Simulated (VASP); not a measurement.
# SnTe: energy and pressure at two fixed cells

SnTe, R3m (no. 160), 2 atoms in the cell. MS1; PAW potentials Te, Sn_d (PBE set).

The cell is changed on purpose: last atom moved by 0.05 Å along a1+a2+a3.

Second cell: the displaced cell, volume scaled by 1.03.

## Input

INCAR:
```
PREC     = Accurate       # precision mode
ENCUT    = 900            # plane-wave cutoff, eV
EDIFF    = 1E-8           # SCF threshold, eV
ISMEAR   = 0              # smearing method
SIGMA    = 0.02           # smearing width, eV
LREAL    = F              # projectors in reciprocal space
LASPH    = T              # aspherical terms in the spheres
GGA_COMPAT= F            
ALGO     = Normal         # electronic algorithm
NELM     = 150            # most SCF steps
ISIF     = 2              # what is computed and relaxed
LWAVE    = F              # write WAVECAR
LCHARG   = F              # write CHGCAR
METAGGA  = MS1            # meta-GGA
LMIXTAU  = T            
NBANDS   = 17             # bands
KPAR     = 4            
ADDGRID  = T            
LMAXTAU  = 8             
```

KPOINTS:
```
Automatic mesh
0
Gamma
  8 8 8
  0 0 0
```

POSCAR.step1:
```
SnTe
1.0
    0.0000000000      3.1820485636      3.1820485636
    3.1820485636      0.0000000000      3.1820485636
    3.1820485636      3.1820485636      0.0000000000
Te Sn
1 1
Direct
    0.5000000000      0.5000000000      0.5000000000
    0.0045809100      0.0045809100      0.0045809100
```

POSCAR.step2:
```
SnTe
1.0
    0.0000000000      3.1508500000      3.1508500000
    3.1508500000      0.0000000000      3.1508500000
    3.1508500000      3.1508500000      0.0000000000
Te Sn
1 1
Direct
    0.5000000000      0.5000000000      0.5000000000
    0.0045809100      0.0045809100      0.0045809100
```

Commands (each step's output is kept before the next begins):
```
cat potpaw_PBE.64/Te/POTCAR potpaw_PBE.64/Sn_d/POTCAR > POTCAR
cp POSCAR.step1 POSCAR
mpirun -np 4 vasp_std > vasp.out
rm WAVECAR CHG
cp POSCAR.step2 POSCAR
mpirun -np 4 vasp_std > vasp.out
```

## Result

- Energy of the cell in POSCAR.step1 less that of the cell in POSCAR.step2 (eV/atom): 0.0008
- Pressure on the cell in POSCAR.step2 (GPa): 0.5
- Gap of the cell in POSCAR.step2 on the mesh (eV): 0.18

POSCAR.step1 is the displaced cell, volume scaled by 1.03; POSCAR.step2 is the given cell with its last atom moved by 0.05 A along a1+a2+a3, and the other values belong to it.

Limits: Spin-orbit coupling is left out, and with elements this heavy it changes the gap; one atom is displaced by 0.05 Å on purpose; pressure, forces and gap belong to that cell (POSCAR.step2), and the energy difference is that of POSCAR.step1 less this one; the gap is that of the mesh's own k points, so odd and even meshes can disagree.

VASP 6.6.1 took 427 s on 4 cores (Intel Xeon 6975P-C (Granite Rapids)), a shared host.
